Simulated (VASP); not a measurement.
# Ti2O (P-3m1) in VASP: further runs

One crystal, Ti2O, is run at these levels: PBE; tasks: single point.

All numbers are computed with VASP 6.6.1; they aren't measurements. Logs are shortened: lines on timing, memory, paths and dates and some standing lists are left out, and cuts for length are marked.

## Step 1: The crystal as given

It takes space group P-3m1 (No. 164, trigonal). Conventional cell: a = 2.919 Å, b = 2.919 Å, c = 4.713 Å, α = 90.00°, β = 90.00°, γ = 120.00°. Ti (site symmetry 3m) is surrounded by 3 O at 2.14 Å. O (site symmetry -3m) has 6 Ti at 2.14 Å as nearest neighbours.

## Step 2: Single point, PBE

INCAR

```
SYSTEM = Ti2O
ADDGRID = .True.
ALGO = Normal
EDIFF = 1E-6
ENCUT = 800
GGA = PE
ISIF = 2
ISMEAR = 0
LASPH = .True.
LCHARG = .False.
LREAL = .False.
LWAVE = .False.
NELM = 100
PREC = Accurate
SIGMA = 0.05
```

KPOINTS

```
k-points
0
Gamma
  8 8 4
  0 0 0
```

POSCAR

```
Ti2O
1.0
    2.9194000000      0.0000000000      0.0000000000
   -1.4597000000      2.5282745638      0.0000000000
    0.0000000000      0.0000000000      4.7130000000
Ti O
2 1
Direct
    0.3333333333      0.6666666667      0.7212600000
    0.6666666667      0.3333333333      0.2787400000
    0.0000000000      0.0000000000      0.0000000000
```

Potentials or basis: VASP PAW PBE potentials, release 64 (Ti_sv, O_h).

Launch:

```
$ cat potpaw_PBE.64/Ti_sv/POTCAR potpaw_PBE.64/O_h/POTCAR > POTCAR
$ mpirun -np 1 vasp_std > vasp.out
```

OUTCAR:

```text
SYSTEM = Ti2O
   EDIFF = 1E-6
   ENCUT = 800
   GGA = PE
   ISIF = 2
   ISMEAR = 0
   LASPH = .True.
   LREAL = .False.
   NELM = 100
   PREC = Accurate

 Found     35 irreducible k-points:

 Following reciprocal coordinates:
            Coordinates               Weight
  0.000000  0.000000  0.000000      1.000000
  0.125000  0.000000  0.000000      6.000000
  0.250000  0.000000  0.000000      6.000000
  0.375000  0.000000  0.000000      6.000000
  0.500000  0.000000  0.000000      3.000000
  0.125000  0.125000  0.000000      6.000000
   k-points           NKPTS =     35   k-points in BZ     NKDIM =     35   number of bands    NBANDS=     19
   number of dos      NEDOS =    301   number of ions     NIONS =      3
   total plane-waves  NPLWV =  37632
   dimension x,y,z NGX =    28 NGY =   28 NGZ =   48
   dimension x,y,z NGXF=    56 NGYF=   56 NGZF=   96
   ions per type =               2   1
   NGX,Y,Z   is equivalent  to a cutoff of  15.94, 15.94, 16.93 a.u.
   NGXF,Y,Z  is equivalent  to a cutoff of  31.89, 31.89, 33.86 a.u.
 SYSTEM =  Ti2O
   PREC   = accura    normal or accurate (medium, high low for compatibility)
   ISTART =      0    job   : 0-new  1-cont  2-samecut
   ICHARG =      2    charge: 1-file 2-atom 10-const
   ISPIN  =      1    spin polarized calculation?
   LNONCOLLINEAR =      F non collinear calculations
   LSORBIT =      F    spin-orbit coupling
   LASPH  =      T    aspherical Exc in radial PAW
   ENCUT  =  800.0 eV  58.80 Ry    7.67 a.u.   6.73  6.73 10.87*2*pi/ulx,y,z
   NELM   =    100;   NELMIN=  2; NELMDL= -5     # of ELM steps
   EDIFF  = 0.1E-05   stopping-criterion for ELM
[... 12 lines left out ...]
   EMIN   =  10.00;   EMAX   =-10.00  energy-range for DOS
   EFERMI =   0.00;   METHOD = LEGACY
   ISMEAR =     0;   SIGMA  =   0.05  broadening in eV -4-tet -1-fermi 0-gaus
   EFERMI_NEDOS =   21; number of points for ismear=-14 and -15
   IALGO  =     38    algorithm
[... 12 lines left out ...]
   LRPA    =     F    only Hartree local field effects (RPA)
 non-spin polarized calculation
 Gauss-broadening in eV      SIGMA  =   0.05
  energy-cutoff  :      800.00
  volume of cell :       34.79
 maximum number of plane-waves:      1822
 NGX is ok and might be reduce to    28
   NGX = 13   NGY = 13   NGZ = 21

 number of electron      30.0000000 magnetization

 Free energy of the ion-electron system (eV)
  ---------------------------------------------------
  ext. energy  EPLUGINS =         0.00000000
  ---------------------------------------------------
  free energy    TOTEN  =       -25.92632975 eV

  energy without entropy =      -25.92457706  energy(sigma->0) =      -25.92545340

 E-fermi :  10.7118     XC(G=0): -12.5219

 val. band max:       10.7015396633   @ k =   0.3750   0.1250   0.5000
 cond. band min:      10.7587087854   @ k =   0.0000   0.0000   0.5000
 fundamental gap:      0.0571691221
 Fermi energy:        10.7117703812

 k-point     1 :       0.0000    0.0000    0.0000
  band No.  band energies     occupation
      1     -46.5066      2.00000
      2     -46.3261      2.00000
      3     -23.2324      2.00000
      4     -22.4592      2.00000
      5     -22.4592      2.00000
      6     -22.3467      2.00000
[... 11 lines left out ...]
     18      11.5967      0.00000
     19      11.5967      0.00000

 k-point     2 :       0.1250    0.0000    0.0000
  band No.  band energies     occupation
      1     -46.4886      2.00000
      2     -46.3203      2.00000
      3     -23.1850      2.00000
      4     -22.5602      2.00000
      5     -22.4875      2.00000
      6     -22.4229      2.00000
[... 11 lines left out ...]
     18      11.6737      0.00000
     19      11.9453      0.00000

 k-point     3 :       0.2500    0.0000    0.0000
  band No.  band energies     occupation
      1     -46.4425      2.00000
      2     -46.3082      2.00000
      3     -23.0642      2.00000
      4     -22.7755      2.00000
      5     -22.6136      2.00000
      6     -22.5506      2.00000
[... 11 lines left out ...]
     18      12.3464      0.00000
     19      12.4357      0.00000

 k-point     4 :       0.3750    0.0000    0.0000
  band No.  band energies     occupation
      1     -46.3901      2.00000
      2     -46.3023      2.00000
      3     -22.9894      2.00000
      4     -22.9564      2.00000
      5     -22.7326      2.00000
      6     -22.6095      2.00000
[... 11 lines left out ...]
     18      13.1981      0.00000
     19      13.2081      0.00000

 k-point     5 :       0.5000    0.0000    0.0000
  band No.  band energies     occupation
      1     -46.3632      2.00000
      2     -46.3049      2.00000
      3     -23.0769      2.00000
      4     -22.9602      2.00000
      5     -22.6924      2.00000
      6     -22.6331      2.00000
[... 11 lines left out ...]
     18      13.6300      0.00000
     19      13.7431      0.00000

 k-point     6 :       0.1250    0.1250    0.0000
  band No.  band energies     occupation
      1     -46.4565      2.00000
      2     -46.3113      2.00000
      3     -23.1002      2.00000
      4     -22.6811      2.00000
      5     -22.6292      2.00000
      6     -22.4788      2.00000
[... 11 lines left out ...]
     18      12.1046      0.00000
     19      12.3362      0.00000

 [... further k-points ...]
[... 5 lines left out ...]
  --------------------------------------------------------------------------------------
  -------------------------------------------------------------------------------------
  Total        1.8868972      1.8868972      3.0822613      0.0000000      0.0000000      0.0000000
  in kB       86.9047560     86.9047560    141.9595985      0.0000000      0.0000000      0.0000000
  external PRESSURE =     105.2563702 kB  Pullay stress =       0.0000000 kB

 VOLUME and BASIS-vectors are now :
 -----------------------------------------------------------------------------
  energy-cutoff  :      800.00
  volume of cell :       34.79
      direct lattice vectors                 reciprocal lattice vectors
     2.919400000  0.000000000  0.000000000     0.342536138  0.197763331  0.000000000
    -1.459700000  2.528274564  0.000000000     0.000000000  0.395526662  0.000000000
     0.000000000  0.000000000  4.713000000     0.000000000  0.000000000  0.212179079

 POSITION                                       TOTAL-FORCE (eV/Angst)
 -----------------------------------------------------------------------------------
     -0.00000      1.68552      3.39930         0.000000      0.000000      1.077615
      1.45970      0.84276      1.31370        -0.000000     -0.000000     -1.077615
      0.00000      0.00000      0.00000        -0.000000      0.000000      0.000000
 -----------------------------------------------------------------------------------
    total drift:                                0.000000     -0.000000     -0.000000

  FREE ENERGIE OF THE ION-ELECTRON SYSTEM (eV)
  ---------------------------------------------------
  free  energy   TOTEN  =       -25.9263297504 eV

  energy  without entropy=      -25.9245770594  energy(sigma->0) =      -25.92545340
```

It took 32 s on 1 thread of Intel Xeon Platinum 8559C (Emerald Rapids), shared host; peak memory 0.32 GiB.

The run converged, but some of its settings lie outside the range that counts as converged, so its numbers aren't taken as properties of the crystal.

Results:

```
Free energy            : -25.9263 eV
Largest force          : 1.078 eV/Å
Band gap on the k mesh : none (metal or under the smearing width)
```

Caveat: the cutoff is under 1.25 times the usual one of these potentials, so pressure, stress and relaxed cells hold a basis-set (Pulay) error; semilocal functionals often make such compounds metallic where correlation or magnetic order opens a gap, which also shifts bond lengths; forces of over 1 eV/Å show positions far from the minimum, so gaps and moduli don't describe the material at rest.

## Step 3: Single point, PBE

INCAR is that of step 2.

KPOINTS is that of step 2.

POSCAR

```
Ti2O
1.0
    2.9194000000      0.0000000000      0.0000000000
   -1.4597000000      2.5282745638      0.0000000000
    0.0000000000      0.0000000000      4.7130000000
Ti O
2 1
Direct
    0.3122740000      0.6520910000      0.7058380000
    0.6844540000      0.3305170000      0.2873400000
   -0.0178690000     -0.0046390000      0.0063140000
```

Potentials or basis: VASP PAW PBE potentials, release 64 (Ti_sv, O_h).

Launch:

```
$ cat potpaw_PBE.64/Ti_sv/POTCAR potpaw_PBE.64/O_h/POTCAR > POTCAR
$ mpirun -np 1 vasp_std > vasp.out
```

It took 1.7 min on 1 thread of Intel Xeon Platinum 8559C (Emerald Rapids), shared host; peak memory 0.42 GiB.

The run converged, but some of its settings lie outside the range that counts as converged, so its numbers aren't taken as properties of the crystal.

Results:

| Property | Result |
| --- | --- |
| Free energy | -25.6866 eV |
| Largest force | 2.808 eV/Å |
| Band gap on the k mesh | none (metal or under the smearing width) |

Caveat: the cutoff is under 1.25 times the usual one of these potentials, so pressure, stress and relaxed cells hold a basis-set (Pulay) error; semilocal functionals often make such compounds metallic where correlation or magnetic order opens a gap, which also shifts bond lengths.

## Step 4: Single point, PBE

INCAR: that of step 3 with these lines changed.

```diff
@@ -1,3 +1,3 @@
 SYSTEM = Ti2O
-ADDGRID = .True.
+ADDGRID = .False.
 ALGO = Normal
@@ -8,3 +8,3 @@
 ISMEAR = 0
-LASPH = .True.
+LASPH = .False.
 LCHARG = .False.
```

KPOINTS is that of step 3.

POSCAR

```
Ti2O
1.0
    2.9194000000      0.0000000000      0.0000000000
   -1.4597000000      2.5282745638      0.0000000000
    0.0000000000      0.0000000000      4.7130000000
Ti O
2 1
Direct
    0.3333333333      0.6666666667      0.7212600000
    0.6666666667      0.3333333333      0.2787400000
    0.0000000000      0.0000000000      0.0000000000
```

Launch:

```
$ cat potpaw_PBE.64/Ti_sv/POTCAR potpaw_PBE.64/O_h/POTCAR > POTCAR
$ mpirun -np 1 vasp_std > vasp.out
```

It took 23 s on 1 thread of Intel Xeon Platinum 8559C (Emerald Rapids), shared host; peak memory 0.19 GiB.

The run converged, but some of its settings lie outside the range that counts as converged, so its numbers aren't taken as properties of the crystal.

Results:

* Free energy: -25.9252 eV
* Largest force: 1.079 eV/Å
* Band gap on the k mesh: none (metal or under the smearing width)

Caveat: the cutoff is under 1.25 times the usual one of these potentials, so pressure, stress and relaxed cells hold a basis-set (Pulay) error; semilocal functionals often make such compounds metallic where correlation or magnetic order opens a gap, which also shifts bond lengths; forces of over 1 eV/Å show positions far from the minimum, so gaps and moduli don't describe the material at rest.

## Step 5: Single point, PBE

INCAR is that of step 4.

KPOINTS is that of step 4.

POSCAR

```
Ti2O
1.0
    2.9194000000      0.0000000000      0.0000000000
   -1.4597000000      2.5282745638      0.0000000000
    0.0000000000      0.0000000000      4.7130000000
Ti O
2 1
Direct
    0.3122740000      0.6520910000      0.7058380000
    0.6844540000      0.3305170000      0.2873400000
   -0.0178690000     -0.0046390000      0.0063140000
```

Launch:

```
$ cat potpaw_PBE.64/Ti_sv/POTCAR potpaw_PBE.64/O_h/POTCAR > POTCAR
$ mpirun -np 1 vasp_std > vasp.out
```

Wall time 85 s (1 thread of Intel Xeon Platinum 8559C (Emerald Rapids), shared host); peak memory 0.29 GiB.

The run converged, but some of its settings lie outside the range that counts as converged, so its numbers aren't taken as properties of the crystal.

Results:

```
Free energy            : -25.6853 eV
Largest force          : 2.809 eV/Å
Band gap on the k mesh : none (metal or under the smearing width)
```

Caveat: the cutoff is under 1.25 times the usual one of these potentials, so pressure, stress and relaxed cells hold a basis-set (Pulay) error; semilocal functionals often make such compounds metallic where correlation or magnetic order opens a gap, which also shifts bond lengths.

## Step 6: For comparison

An earlier run on the cell as given: functional PBE; potentials or basis VASP PAW PBE potentials, release 64 (Ti_sv, O); cutoff 520 eV; k mesh 10 × 10 × 6; occupations fermi-dirac, width 0.05 eV; no spin polarisation.

* Pressure: 12.1 GPa
* Largest force: 1.061 eV/Å
* Band gap on the k mesh: none (metal or under the smearing width)
